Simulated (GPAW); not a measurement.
# InP (P6_3mc) in GPAW: convergence with density grid spacing (A)

Aim: find how far density grid spacing (A) must go before the results for InP settle, at r2SCAN. This setting moves, with any that are tied to it; all else stays.

All numbers are computed with GPAW 26.7.0; they aren't measurements. Logs are shortened: lines on timing, memory, paths and dates and some standing lists are left out, and cuts for length are marked. The log counts tension as positive stress, the text compression.

## (1) The crystal as given

It takes space group P6_3mc (No. 186, hexagonal). The conventional cell has a = 4.168 Å, b = 4.168 Å, c = 6.840 Å, α = 90.00°, β = 90.00°, γ = 120.00°. In (site symmetry 3m) is surrounded by 4 P at 2.55 to 2.56 Å. P (site symmetry 3m) is surrounded by 4 In at 2.55 to 2.56 Å.

Measurements of this composition are mostly on another form, of space group No. 216.

## (2) With density grid spacing (A) 0.24

The input, run.py:

```python
from ase.dft.bandgap import bandgap
from ase.io import read, write
from ase.units import GPa
from gpaw import GPAW, PW

atoms = read('InP.xyz')

calc = GPAW(mode=PW(600),
            h=0.24,
            xc='MGGA_X_R2SCAN+MGGA_C_R2SCAN',
            kpts={'size': (5, 5, 3), 'gamma': True},
            occupations={'name': 'fermi-dirac', 'width': 0.05},
            nbands=31,
            convergence={'density': 1e-05, 'energy': 1e-05},
            maxiter=100,
            txt='gpaw.txt')
atoms.calc = calc
energy = atoms.get_potential_energy()
forces = atoms.get_forces()
stress = atoms.get_stress()
calc.write('gs.gpw')
write('result.traj', atoms)
print(f'Energy: {energy:.6f} eV')
print('Forces (eV/A):')
print(forces.round(4))
print('Stress (GPa):', (stress / GPa).round(3))
print('Fermi level:', round(calc.get_fermi_level(), 4), 'eV')
print(f'Gap: {bandgap(calc)[0]:.4f} eV, direct: {bandgap(calc, direct=True)[0]:.4f} eV')
```

The input, InP.xyz:

```xyz
4
Lattice="4.1681106533 0.0000000000 0.0000000000 -2.0840553266 3.6096897115 0.0000000000 0.0000000000 0.0000000000 6.8399900700" Properties=species:S:1:pos:R:3 pbc="T T T"
In    -0.0000000002      2.4064598078      0.0013423481
In     2.0840553269      1.2032299037      3.4213373831
P     -0.0000000002      2.4064598078      2.5636607682
P      2.0840553269      1.2032299037      5.9836558032
```

Potentials or basis: GPAW PAW data sets (gpaw-data 1.2.1), pw.

Run with:

```bash
$ OMP_NUM_THREADS=1 python run.py
```

Wall time 63 s (1 thread of Arm Neoverse V1, shared host); peak memory 0.29 GiB.

What came out:

```yaml
Free_energy: -53.1587 eV
Pressure: 0.0 GPa
Largest_force: 0.018 eV/Å
Band_gap_on_the_k_mesh: 1.08 eV, direct
```

## (3) With density grid spacing (A) 0.2

run.py, as its differences from that of step 2:

```diff
@@ -8,3 +8,3 @@
 calc = GPAW(mode=PW(600),
-            h=0.24,
+            h=0.2,
             xc='MGGA_X_R2SCAN+MGGA_C_R2SCAN',
```

InP.xyz is that of step 2.

Potentials or basis: GPAW PAW data sets (gpaw-data 1.2.1), pw.

Run with:

```bash
$ OMP_NUM_THREADS=1 python run.py
```

Run time: 88 s. Hardware: 1 thread of Arm Neoverse V1, shared host; peak memory 0.3 GiB.

What came out:

```yaml
Free_energy: -53.1505 eV
Pressure: 0.0 GPa
Largest_force: 0.015 eV/Å
Band_gap_on_the_k_mesh: 1.08 eV, direct
```

## (4) With density grid spacing (A) 0.17

run.py, as its differences from that of step 3:

```diff
@@ -8,3 +8,3 @@
 calc = GPAW(mode=PW(600),
-            h=0.2,
+            h=0.17,
             xc='MGGA_X_R2SCAN+MGGA_C_R2SCAN',
```

InP.xyz is that of step 3.

Run with:

```bash
$ OMP_NUM_THREADS=1 python run.py
```

It took 1.8 min on 1 thread of Arm Neoverse V1, shared host; peak memory 0.32 GiB.

Results:

```yaml
Free_energy: -53.1495 eV
Pressure: 0.0 GPa
Largest_force: 0.008 eV/Å
Band_gap_on_the_k_mesh: 1.08 eV, direct
```

## (5) With density grid spacing (A) 0.15

run.py, as its differences from that of step 4:

```diff
@@ -8,3 +8,3 @@
 calc = GPAW(mode=PW(600),
-            h=0.17,
+            h=0.15,
             xc='MGGA_X_R2SCAN+MGGA_C_R2SCAN',
```

InP.xyz is that of step 4.

Run with:

```bash
$ OMP_NUM_THREADS=1 python run.py
```

It took 2.7 min on 1 thread of Arm Neoverse V1, shared host; peak memory 0.34 GiB.

Results (log left out):

- Free energy: -53.1498 eV
- Pressure: 0.0 GPa
- Largest force: 0.008 eV/Å
- Band gap on the k mesh: 1.08 eV, direct

## (6) With density grid spacing (A) 0.13

run.py, as its differences from that of step 5:

```diff
@@ -8,3 +8,3 @@
 calc = GPAW(mode=PW(600),
-            h=0.15,
+            h=0.13,
             xc='MGGA_X_R2SCAN+MGGA_C_R2SCAN',
```

InP.xyz is that of step 5.

Potentials or basis: GPAW PAW data sets (gpaw-data 1.2.1), pw.

Run with:

```bash
$ OMP_NUM_THREADS=1 python run.py
```

It took 4.9 min on 1 thread of Arm Neoverse V1, shared host; peak memory 0.39 GiB.

It converged, with:

```yaml
Free_energy: -53.1500 eV
Pressure: 0.0 GPa
Largest_force: 0.008 eV/Å
Band_gap_on_the_k_mesh: 1.08 eV, direct
```

## (7) With density grid spacing (A) 0.11

run.py, as its differences from that of step 6:

```diff
@@ -8,3 +8,3 @@
 calc = GPAW(mode=PW(600),
-            h=0.13,
+            h=0.11,
             xc='MGGA_X_R2SCAN+MGGA_C_R2SCAN',
```

InP.xyz is that of step 6.

Potentials or basis: GPAW PAW data sets (gpaw-data 1.2.1), pw.

Run with:

```bash
$ OMP_NUM_THREADS=1 python run.py
```

gpaw.txt:

```text
__  _  _
 | _ |_)|_||  |
 |__||  | ||/\| - 26.7.0

Input parameters:
  mode=PW(ecut=600.0),
  convergence={'density': 1e-05, 'energy': 1e-05},
  h=0.11,
  kpts=MonkhorstPack(size=(5, 5, 3), gamma=True),
  maxiter=100,
  nbands=31,
  occupations=Occupations(name='fermi-dirac', width=0.05),
  xc=XC(name='MGGA_X_R2SCAN+MGGA_C_R2SCAN')

Diagonalizing LCAO Hamiltonian
Converting LCAO to pw mode

            P

            In
        P

        In

Atoms  # Å, Bohr magnetons
|   | symbol |         x |        y |        z |    initial magnetic moments |
|---|--------|-----------|----------|----------|-----------------------------|
| 0 |     In | -0.000000 | 2.406460 | 0.001342 | ( 0.0000,  0.0000,  0.0000) |
| 1 |     In |  2.084055 | 1.203230 | 3.421337 | ( 0.0000,  0.0000,  0.0000) |
| 2 |      P | -0.000000 | 2.406460 | 2.563661 | ( 0.0000,  0.0000,  0.0000) |
| 3 |      P |  2.084055 | 1.203230 | 5.983656 | ( 0.0000,  0.0000,  0.0000) |

Unit cell  # Å
| periodic |         x |        y |        z |  lengths |     angles |
|----------|-----------|----------|----------|----------|------------|
|      yes |  4.168111 | 0.000000 | 0.000000 | 4.168111 |  90.000000 |
|      yes | -2.084055 | 3.609690 | 0.000000 | 4.168111 |  90.000000 |
|      yes |  0.000000 | 0.000000 | 6.839990 | 6.839990 | 120.000000 |

Number of symmetries: 6
Symmetry operations  # r_c * U_cc + t_c -> r_c
|   | kind |            matrix            |
|---|------|------------------------------|
| 0 |  σ   |  1, 1, 0,  0,-1, 0,  0, 0, 1 |
| 1 |  E   |  1, 0, 0,  0, 1, 0,  0, 0, 1 |
| 2 |  C3  |  0, 1, 0, -1,-1, 0,  0, 0, 1 |
| 3 |  σ   |  0,-1, 0, -1, 0, 0,  0, 0, 1 |
| 4 |  σ   | -1, 0, 0,  1, 1, 0,  0, 0, 1 |
| 5 |  C3  | -1,-1, 0,  1, 0, 0,  0, 0, 1 |

BZ-sampling:
  Number of BZ points: 75
  Number of IBZ points: 12

  Monkhorst-Pack size: [5, 5, 3]
  Monkhorst-Pack shift: [0, 0, 0]

[... 108 lines left out ...]
occupation numbers:
  Fermi-Dirac:
    width: 0.0500  # eV

poisson solver:
  ecut: 4800.0  # eV

xc functional:
  name: MGGA_X_R2SCAN+MGGA_C_R2SCAN with 2 nearest neighbor stencil

convergence criteria:
- Maximum integral of absolute [dens]ity change: 1e-05 electrons / valence electron
- Maximum [total energy] change in last 3 cyles: 1e-05 eV / valence electron
- Maximum integral of absolute [eigenst]ate change: 4e-08 eV^2 / valence electron
maximum number of iterations: 100

SCF iterations
|iter     | |      energy | eigst |  dens |
|---------|-|-------------|-------|-------|
|iter:   1| |  -57.216088 | -0.21 |       |
|iter:   2| |  -53.426483 | -1.16 | -1.17 |
|iter:   3| |-2830418.795702 | +5.55 | -1.14 |
|iter:   4| |  -27.345116 | +1.98 | +2.01 |
|iter:   5| |  -52.969878 | +0.66 | -0.59 |
|iter:   6| |  -53.156335 | -1.09 | -1.84 |
|iter:   7| |  -53.153723 | -2.84 | -1.95 |
|iter:   8| |  -53.151490 | -3.99 | -2.24 |
|iter:   9| |  -53.150938 | -5.03 | -2.54 |
|iter:  10| |  -53.150392 | -5.01 | -2.67 |
|iter:  11| |  -53.150150 | -5.00 | -2.91 |
|iter:  12| |  -53.150141c| -6.08 | -3.53 |
|iter:  13| |  -53.150139c| -7.09 | -3.98 |
|iter:  14| |  -53.150139c| -7.51c| -4.45 |
|iter:  15| |  -53.150139c| -7.71c| -4.81 |
|iter:  16| |  -53.150139c| -8.38c| -5.67c|

Converged in 16 steps
Energy contributions relative to reference atoms: (reference = -338556.666638)

Energy contributions:
  Kinetic:          49.488288
  Coulomb:         -45.217547
  Zero:              0.099920
  External:          0.000000
  Xc:              -57.520799
  Entropy:          -0.000001
  Spinorbit:         0.000000
  ----------------------------
  Free energy:     -53.150139
  Extrapolated:    -53.150139

dipole moment: (0.000003, 0.000001, -19.704572)  # |e|*Ang

Fermi level: 5.123
Eigenvalues  # (at kpt = [0.000, 0.000, 0.000])
| band index |      eig [eV] | occ [0-2] |
|------------|---------------|-----------|
|          0 |       -10.175 |     2.000 |
|        ... |               |           |
|         10 |        -7.347 |     2.000 |
|         11 |        -5.600 |     2.000 |
|         12 |        -1.265 |     2.000 |
|         13 |         3.513 |     2.000 |
|         14 |         3.513 |     2.000 |
|         15 |         4.456 |     2.000 |
[... 8 lines left out ...]
|         24 |        10.376 |     0.000 |
|         25 |        12.669 |     0.000 |
|        ... |               |           |
|         30 |        14.646 |     0.000 |

Gap: 1.083 eV
Transition (v -> c):
  (s=0, k=0, n=17, [0.00, 0.00, 0.00]) -> (s=0, k=0, n=18, [0.00, 0.00, 0.00])
No difference between direct/indirect transitions

Forces  # eV/Ang
|        x |        y |        z |
|----------|----------|----------|
|  0.00000 | -0.00000 |  0.00796 |  # In   0
| -0.00000 |  0.00000 |  0.00797 |  # In   1
|  0.00000 | -0.00000 | -0.00805 |  # P    2
| -0.00000 |  0.00000 | -0.00804 |  # P    3

Stress tensor  # eV/Ang^3
|         x |         y |         z |
|-----------|-----------|-----------|
|  0.000093 | -0.000000 | -0.000000 |
| -0.000000 |  0.000093 |  0.000000 |
| -0.000000 |  0.000000 |  0.000656 |

# Writing to gs.gpw (mode='')
```

Run time: 6.9 min. Hardware: 1 thread of Arm Neoverse V1, shared host; peak memory 0.45 GiB.

What came out:

```yaml
Free_energy: -53.1501 eV
Pressure: 0.0 GPa
Largest_force: 0.008 eV/Å
Band_gap_on_the_k_mesh: 1.08 eV, direct
```

## (8) With density grid spacing (A) 0.09

run.py, as its differences from that of step 7:

```diff
@@ -8,3 +8,3 @@
 calc = GPAW(mode=PW(600),
-            h=0.11,
+            h=0.09,
             xc='MGGA_X_R2SCAN+MGGA_C_R2SCAN',
```

InP.xyz is that of step 7.

Run with:

```bash
$ OMP_NUM_THREADS=1 python run.py
```

Wall time 12 min (1 thread of Arm Neoverse V1, shared host).

The calculation hadn't finished when its time ran out.

## (9) The series at a glance

| density grid spacing (A) | energy less the tightest run, at zero smearing (meV/atom) | pressure (GPa) | largest force (eV/Å) | SCF cycles | CPU time (s) | peak memory (GiB) |
| --- | --- | --- | --- | --- | --- | --- |
| 0.24 | -2.14 | 0.01 | 0.018 | 16 | 63 | 0.29 |
| 0.2 | -0.09 | -0.03 | 0.015 | 16 | 88 | 0.3 |
| 0.17 | 0.15 | -0.05 | 0.008 | 16 | 110 | 0.32 |
| 0.15 | 0.08 | -0.05 | 0.008 | 16 | 160 | 0.34 |
| 0.13 | 0.02 | -0.05 | 0.008 | 16 | 290 | 0.39 |
| 0.11 | 0.00 | -0.04 | 0.008 | 16 | 410 | 0.45 |
| 0.09 | timed out after 700 s | - | - | - | - | - |

Against the tightest run, the energy stays within 1 meV/atom from 0.2 on; the pressure stays within 0.1 GPa from 0.24 on; the largest force stays within 0.005 eV/Å from 0.17 on. The tightest run that finished is the yardstick and may itself not be fully converged.

Caveats: the PAW data sets were made with another functional, which shifts forces and pressure a little; spin-orbit coupling is left out, which moves the levels of the heavy elements.
